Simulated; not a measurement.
## GeTe₄Pb₃: what symmetry allows forces and stress to be

```xyz
8
Lattice="4.5638 0.0000 0.0000 0.0000 4.5638 0.0000 0.0000 0.0000 12.9166" Properties=species:S:1:pos:R:3 pbc="T T T"
Ge    0.0000    0.0000    0.0000
Te    0.1500    0.0000    3.0656
Te    2.2819    2.2819    0.0000
Te    0.0000    0.0000    9.8510
Te    2.2819    2.2819    6.4583
Pb    2.2819    2.2819    9.7268
Pb    0.0000    0.0000    6.4583
Pb    2.2819    2.2819    3.1898
```

The calculation used an electronic-structure code, DFT PBE, scalar-relativistic, plane waves, PAW.

Cutoff 420 eV; k points 8×8×4 on the computed 8-atom cell (Γ-centred); Gaussian smearing, width 0.02 eV; no spin polarisation.

This distorted cell has space group Pm, with 2 operations.

Problem. Without a calculation: in which directions can each atom feel a force?

Solution. A force must be left unchanged by every operation that keeps its atom in place, so it lies in the space that those operations leave fixed. Atoms that the group maps onto each other feel forces of one size.
| atom | site symmetry | operations at the site | equivalent to atom | allowed force (Cartesian) |
| --- | --- | --- | --- | --- |
| Ge1 | m | 2 | 1 | in the plane normal to (0.00, 1.00, 0.00) |
| Te2 | m | 2 | 2 | in the plane normal to (0.00, 1.00, 0.00) |
| Te3 | m | 2 | 3 | in the plane normal to (0.00, 1.00, 0.00) |
| Te4 | m | 2 | 4 | in the plane normal to (0.00, 1.00, 0.00) |
| Te5 | m | 2 | 5 | in the plane normal to (0.00, 1.00, 0.00) |
| Pb6 | m | 2 | 6 | in the plane normal to (0.00, 1.00, 0.00) |
| Pb7 | m | 2 | 7 | in the plane normal to (0.00, 1.00, 0.00) |
| Pb8 | m | 2 | 8 | in the plane normal to (0.00, 1.00, 0.00) |

That leaves 16 independent force components of 24, tied by 2 conditions that the forces sum to zero, so 14 remain. A relaxation in this cell that keeps the symmetry moves the atoms in these directions alone.

Problem. And the stress tensor?

Solution. It must be invariant under the point group, which leaves 4 independent components: yz, xy vanish.

Problem. Do the computed values obey this?

Solution. Yes. Forces (eV/Å):
```
Ge1 -0.020  0.000 -0.011
Te2 -0.290  0.000  0.008
Te3  0.081  0.000 -0.008
Te4  0.024  0.000 -0.002
Te5  0.042  0.000  0.007
Pb6 -0.015  0.000  0.022
Pb7 -0.009  0.000  0.002
Pb8  0.187  0.000 -0.018
```

Stress (GPa, compression positive, xx yy zz yz xz xy): 0.13 0.13 -0.18 0.00 -0.07 0.00. The program imposes the same operations on density, forces and stress, so this confirms the analysis and is no independent test of the calculation.

Spin–orbit coupling is left out, which can shift energies with elements as heavy as these.

Cost: 1 run of about 1.5 core-minutes, on AMD EPYC 9R14 (Zen 4) (shared hosts).